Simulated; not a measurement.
## CaF2 under changes of volume

One of the cells (14.167 Å³/atom); the others are scaled copies at fixed shape and fractional positions:

```
CELL_PARAMETERS angstrom
3.74957 0.00000 0.00000
0.00000 3.74957 0.00000
0.00000 0.00000 3.02289
ATOMIC_POSITIONS crystal
Ca 0.00000 0.00000 0.50000
F 0.50000 0.00000 0.00000
F 0.00000 0.50000 0.00000
```

The cell comes from a database or a generator and needn't be the stable form of this composition.

- Program: an electronic-structure code
- Functional: LDA
- Potentials or basis: built-in PAW
- Cutoff: 420 eV (not typed: the program's choice for these potentials)
- k mesh: 7 × 7 × 9
- Occupations: fermi-dirac, width 0.05 eV
- Spin: no spin polarisation

```csv
volume (Å³/atom),energy over the lowest point (meV/atom),pressure (GPa)
13.317,0.00,-3.8
13.600,8.21,-5.5
13.883,19.13,-6.9
14.167,32.45,-8.1
14.450,47.77,-9.2
14.733,65.00,-10.2
15.017,?,?
```

Question: What does the run at 15.017 Å³/atom give?

Answer: Energy over the lowest point 83.78 meV/atom; pressure -11.1 GPa.

Worked out: A Birch-Murnaghan fit of order 3 (a polynomial in V^(-2/3)) to the other rows has no minimum within the range. It gives 83.89 meV/atom at 15.017 Å³/atom, against the run's 83.78, and -dE/dV = -11.1 GPa, against -11.1.

Energies are extrapolated to zero smearing.

Caveats: the PAW data sets come from PBE, with cores solved anew for the run's functional, which leaves a small shift of forces and pressure.

Time and hardware: 7 timed runs behind this (LDA single point; inputs of 3 atoms) took 1.3 to 2.2 s of wall time each (median 1.5 s), on one thread of Intel Xeon at 2.3 GHz. Launch command: `dft run input.yaml --threads 1 --pin off --max-ram 3584MiB --backend cpu --events-out ev --progress --plain --runs-dir out`. The hosts were shared with other jobs. The program was a development build.
